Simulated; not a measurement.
# NaCuSe: the cost of one run

Method: reference: DFT r2SCAN, plane waves, PAW, scalar-relativistic, no spin polarisation.

### 1 The starting structure

The structure is tetragonal, space group P4/nmm (No. 129). The conventional cell has a = 4.148 Å, b = 4.148 Å, c = 6.900 Å, α = 90.00°, β = 90.00°, γ = 90.00°. Se (site symmetry 4mm) is surrounded by 4 Cu at 2.58 Å and 5 Na at 2.95 to 3.06 Å. Na (site symmetry 4mm) is surrounded by 5 Se at 2.95 to 3.06 Å and 4 Cu at 3.18 Å. Cu (site symmetry -4m2) has 4 Se at 2.58 Å and 4 Cu at 2.93 Å as nearest neighbours.

As a file:

```
CELL_PARAMETERS angstrom
4.14819 0.00000 0.00000
0.00000 4.14819 0.00000
0.00000 0.00000 6.90016
ATOMIC_POSITIONS crystal
Se 0.25000 0.25000 0.72300
Se 0.75000 0.75000 0.27700
Na 0.25000 0.25000 0.15100
Na 0.75000 0.75000 0.84900
Cu 0.75000 0.25000 0.50000
Cu 0.25000 0.75000 0.50000
```

### 2 Baseline

input.yaml reads:

```yaml
crystal:
  lattice:
    - [4.14819034, 0.0, 0.0]
    - [0.0, 4.14819034, 0.0]
    - [0.0, 0.0, 6.90016051]
  atoms:
    - { symbol: Se, position: [0.25, 0.25, 0.723] }
    - { symbol: Se, position: [0.75, 0.75, 0.277] }
    - { symbol: Na, position: [0.25, 0.25, 0.151] }
    - { symbol: Na, position: [0.75, 0.75, 0.849] }
    - { symbol: Cu, position: [0.75, 0.25, 0.5] }
    - { symbol: Cu, position: [0.25, 0.75, 0.5] }
  symmetry: { tolerance: 0.0003 }
kpoints:
  mp_grid: { grid: [4, 4, 3], shift: [0, 0, 0] }
magnetization:
  spin_polarized: false
scf:
  occupations: { method: methfessel_paxton, width: 0.2777 }
hamiltonian:
  pseudopotentials: { kind: paw }
  xc: r2scan
basis:
  ecutwfc: 500
output:
  forces: true
  stress: true
  eigenvalues: true
```

Command:

```console
dft run input.yaml --threads 1 --pin off --max-ram 2560MiB --backend cpu --events-out ev --progress --plain --runs-dir out
```

Q: Estimate wall time and peak memory on 1 thread of Intel Xeon Platinum 8375C at 2.90GHz (Ice Lake), shared host.

About 12 s, with a peak of 0.68 GiB.
